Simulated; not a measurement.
# AlGaN2: moving Ga off its site

AlGaN2, P3m1, a = 3.143 Å, c = 5.093 Å. The structure is a Materials Project entry; whether it is the stable form wasn't checked. The program: r2SCAN, PAW, 500 eV, Γ-centred 12×12×6 mesh on 4 atoms, Gaussian smearing 0.05 eV; no spin polarisation.

```
Al Ga N
1.0
     3.14336    0.00000    0.00000
    -1.57168    2.72223    0.00000
     0.00000    0.00000    5.09305
Al Ga N
1 1 2
Cartesian
  0.0000 0.0000 5.0895
  1.5717 0.9074 2.5328
  1.5717 0.9074 0.5715
  0.0000 0.0000 3.1963
```

Atom 2 (Ga) moves by x along the unit vector (0.577, 0.577, 0.577), with its periodic images; all else is held. y is the free energy of the cell over the start, F the force along the path summed over the moved atoms.

```tsv
x (Å)	y (meV)	F (eV/Å)
-0.300	700.9	4.49
-0.150	?	?
0.000	0.0	0.00
0.075	46.4	-1.24
0.225	420.5	-3.75
0.300	748.2	-4.99
```

Task: Fit y = c2 x² + c3 x³ + c4 x⁴ to the energies of the other rows, give the force constant, and predict energy and force of the missing row.

Result: Least squares on the rows shown. y = 8184.8 x² + 875.87 x³ − 1491.9 x⁴. The force constant is 2 c2 = 16.4 eV/Å² (for all images moving together, not for a lone atom). The force −dy/dx at the missing row is 2.38 eV/Å (computed 2.38). At x = -0.150 the fit asked for gives 180.4 meV. The run gave 181.2 meV, so the fit is 0.8 meV too low, a small miss on the scale of the series.

Run times: 6 of the runs behind this (r2SCAN single point; inputs of 4 atoms) needed 4.4 s to 2.7 min of wall time each (median 1.9 min), on 1 to 2 threads of Intel Xeon 6975P-C (Granite Rapids) or Intel Xeon at 2.5 GHz (Skylake/Cascade Lake). Launch command of the longest: `dft run input.yaml --threads 1 --pin off --max-ram 2560MiB --backend cpu --events-out ev --progress --plain --runs-dir out`. The hosts were shared, and the program was a development build.
